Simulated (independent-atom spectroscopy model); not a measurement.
## Photoelectron survey of BaMoP₂O₈

Material: BaMoP₂O₈, density 4.166 g/cm³ (from a cell in the Crystallography Open Database). Simulated without chemical shifts from Dirac-Slater cross sections, dipole angular factors and TPP-2M paths; analyser transmission is flat. The TPP-2M gap parameter is set to 0, which shortens the paths if the solid is an insulator. The tabulated P 2p energy lies about 5 eV above that of elemental phosphorus, near the values of phosphates. At this photon energy non-dipole terms are ignored and TPP-2M is extrapolated. Listed are full shells bound by more than 14 eV, with kinetic energy above 150 eV and area above 1 % of the strongest (a doublet is listed only if both partners pass the cuts on binding and kinetic energy, and then whole if its stronger partner passes 1 %); Auger lines and the 2s levels of N, O and F are left out, and shallow levels are bands in real solids.

Input settings:

```yaml
task: "xps"
elements: ["Ba", "Mo", "P", "O"]
counts: [1, 1, 2, 8]
density: 4.166   # g/cm^3
photon_energy: 9251.7   # eV
source_analyser_angle: 60   # deg
valence_electrons: 66
tpp_gap_parameter: 0.0   # eV
```

Conditions: photon energy 9251.7 eV, 60° between source and analyser.

```
binding energy (eV)  assignment  relative intensity
               35.5    Mo 4p3/2                 1.2
               37.6    Mo 4p1/2                0.70
               63.2       Mo 4s                 1.7
               89.9    Ba 4d5/2                 1.7
               92.6    Ba 4d3/2                 1.3
              178.6    Ba 4p3/2                 6.5
              189.3        P 2s                 3.3
              192.0    Ba 4p1/2                 3.8
              227.9    Mo 3d5/2                 1.1
              231.1    Mo 3d3/2                0.78
              253.5       Ba 4s                 5.2
              394.0    Mo 3p3/2                 8.3
              411.6    Mo 3p1/2                 4.7
              506.3       Mo 3s                 9.4
              532.0        O 1s                14.6
              780.5    Ba 3d5/2                 8.7
              795.7    Ba 3d3/2                 6.4
             1063.0    Ba 3p3/2                28.9
             1137.0    Ba 3p1/2                16.7
             1293.0       Ba 3s                20.3
             2145.5        P 1s                40.7
             2520.0    Mo 2p3/2                43.0
             2625.0    Mo 2p1/2                24.2
             2866.0       Mo 2s                40.2
             5247.0    Ba 2p3/2               100.0
             5624.0    Ba 2p1/2                54.5
             5989.0       Ba 2s                44.1
```
